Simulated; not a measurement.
A first try at a single point of SnO, space group Pmn2_1, using the program through its Python package.

Script `run_scf.py`:
```python
import dft as az
import numpy as np
from pymatgen.core import Structure
from pymatgen.symmetry.analyzer import SpacegroupAnalyzer

XC = "r2scan"
CUTOFF_EV = 530
MESH = (6, 4, 6)
OCCUPATIONS = "fixed"

lattice = az.Lattice.of(
    (3.355005, 0.0, 0.0),
    (0.0, 5.674104, 0.0),
    (0.0, 0.0, 4.22197),
)
sites = [
    ("Sn", (0.0, 0.231909, 0.513144)),
    ("Sn", (0.5, 0.768091, 0.013144)),
    ("O", (0.0, 0.89125, 0.736857)),
    ("O", (0.5, 0.10875, 0.236857)),
]
cell = az.Crystal(lattice=lattice)
for symbol, position in sites:
    cell = cell.atom(symbol, position)

calculation = (
    cell.calculation()
    .functional(XC)
    .basis(CUTOFF_EV)
    .kpoints(mesh=MESH)
    .occupations(OCCUPATIONS)
    .scf(conv_thr=100)
    .band_table()
    .stress()
    .potential()
)
outcome = calculation.run(threads=1, pin="off")
summary = outcome.report

for key in ("converged", "n_iterations", "n_electrons", "n_kpoints", "n_pw", "n_symmetry_ops", "free_energy_ev", "fermi_energy_ev"):
    print(f"{key:18s} {summary[key]}")

fermi = summary["fermi_energy_ev"]
print("levels less the Fermi level (eV) at the first k-points (first spin channel where there are two)")
for k, levels in list(zip(summary["kpoints_frac"], summary["eigenvalues_ev"]))[:6]:
    print("k = ({:.3f}, {:.3f}, {:.3f})".format(*k))
    print("   ", " ".join(f"{e - fermi:.3f}" for e in levels))

print("pressure by term (GPa)")
for term, tensor in summary["stress_terms_gpa"].items():
    if np.any(tensor):
        print(f"  {term:28s} {np.trace(np.array(tensor)) / 3:12.3f}")
print(f"  {'total':28s} {np.trace(np.array(summary['stress_gpa'])) / 3:12.3f}")

final = Structure(outcome.lattice.cell_ang, [s.symbol for s in outcome.lattice.sites], [s.position_frac for s in outcome.lattice.sites])
analyser = SpacegroupAnalyzer(final, symprec=0.01)
standard = analyser.get_conventional_standard_structure()
print(analyser.get_crystal_system(), analyser.get_space_group_symbol(), len(standard), "atoms in the conventional cell")
print("a b c (A):", [round(x, 4) for x in standard.lattice.abc], " angles:", [round(x, 2) for x in standard.lattice.angles])
print(f"mass density {float(final.density):.3f} g/cm^3")

v = outcome.potential()
line = v.v_es_ev.mean(axis=(0, 1))
print("planar mean of the electrostatic potential along the third grid axis (eV):")
print(np.round(line[:: max(len(line) // 12, 1)], 3))
```

Running `python run_scf.py` prints:
```text
Traceback (most recent call last):
  File "run_scf.py", line 32, in <module>
    .scf(conv_thr=100)
     ~~~^^^^^^^^^^^^^^
TypeError: ScfStep.scf() got an unexpected keyword argument 'conv_thr'
```

What is wrong, and how is it mended?

The fault: the step has no keyword conv_thr; its name for that setting is tolerance, and without it the default holds. The correction:

```diff
--- before
+++ after
@@ -31,3 +31,2 @@
     .occupations(OCCUPATIONS)
-    .scf(conv_thr=100)
     .band_table()
```

After the fix:

Running `python run_scf.py` prints:
```text
converged          True
n_iterations       7
n_electrons        40.0
n_kpoints          48
n_pw               2223
n_symmetry_ops     4
free_energy_ev     -13214.34179979697
fermi_energy_ev    7.064713300408026
levels less the Fermi level (eV) at the first k-points (first spin channel where there are two)
k = (0.000, 0.000, 0.000)
    -21.964 -21.567 -21.464 -21.446 -21.416 -21.374 -21.351 -21.349 -21.304 -21.300 -19.819 -18.078 -7.579 -5.876 -4.306 -3.962 -3.639 -2.767 -2.181 0.000 3.055 3.624 6.378 6.431
k = (0.000, 0.000, 0.167)
    -21.945 -21.600 -21.459 -21.446 -21.420 -21.392 -21.348 -21.345 -21.309 -21.303 -19.684 -18.186 -7.538 -5.986 -4.376 -3.875 -3.497 -2.836 -1.972 -0.449 2.981 3.740 5.544 6.503
k = (0.000, 0.000, 0.333)
    -21.890 -21.692 -21.447 -21.443 -21.429 -21.417 -21.339 -21.334 -21.317 -21.311 -19.339 -18.485 -7.360 -6.427 -4.109 -3.641 -3.250 -3.036 -1.747 -1.339 2.926 3.579 5.094 6.352
k = (0.000, 0.000, -0.500)
    -21.801 -21.801 -21.438 -21.438 -21.433 -21.433 -21.327 -21.327 -21.322 -21.322 -18.902 -18.902 -6.974 -6.974 -3.492 -3.492 -3.330 -3.330 -1.743 -1.743 3.091 3.091 5.724 5.724
k = (0.000, 0.250, 0.000)
    -21.959 -21.569 -21.461 -21.445 -21.418 -21.378 -21.347 -21.345 -21.310 -21.304 -19.812 -18.086 -7.943 -5.156 -4.360 -3.946 -3.694 -2.778 -2.116 -0.511 3.017 4.452 5.518 6.173
k = (0.000, 0.250, 0.167)
    -21.941 -21.602 -21.456 -21.445 -21.422 -21.396 -21.344 -21.341 -21.313 -21.306 -19.677 -18.192 -7.872 -5.564 -4.260 -3.861 -3.455 -2.845 -1.927 -0.691 2.551 4.483 4.896 6.872
pressure by term (GPa)
  kinetic                           959.447
  hartree                          1056.152
  ewald                           -1994.532
  local_pseudopotential            1087.344
  nonlocal_pseudopotential         -387.284
  augmentation                     -467.175
  nlcc                            -1264.358
  xc                               1007.306
  augmentation_tail                  -0.008
  scf_correction                     -0.001
  pulay_correction                    0.042
  total                              -3.067
orthorhombic Pmn2_1 4 atoms in the conventional cell
a b c (A): [3.355, 4.222, 5.6741]  angles: [90.0, 90.0, 90.0]
mass density 5.566 g/cm^3
planar mean of the electrostatic potential along the third grid axis (eV):
[8.534 7.975 5.705 4.35  4.719 5.166 6.134 7.598 8.534 7.975 5.705 4.35
 4.719 5.166 6.134 7.598]
```

Caveats:
- Total energies depend on the potentials; only differences at equal settings carry meaning. A total without «per atom» is that of the cell as typed.
- The computed bands are complete only to about 4.6 eV above the Fermi level.
- With fixed filling the reported Fermi level is the top filled level among the k-points of the SCF.
- The zero of the levels is a convention of the potentials, so an absolute Fermi energy is no work function.
- Pressure is positive in compression.
- The structure comes from a database of computed cells and needn't be a stable or known phase.
- Levels are Kohn-Sham eigenvalues on this mesh, without spin-orbit coupling.
- Wall time of the script: 24 s on 1 thread of Intel(R) Xeon(R) Platinum 8259CL CPU @ 2.50GHz (Skylake/Cascade Lake) (shared host), peak memory 0.63 GiB.
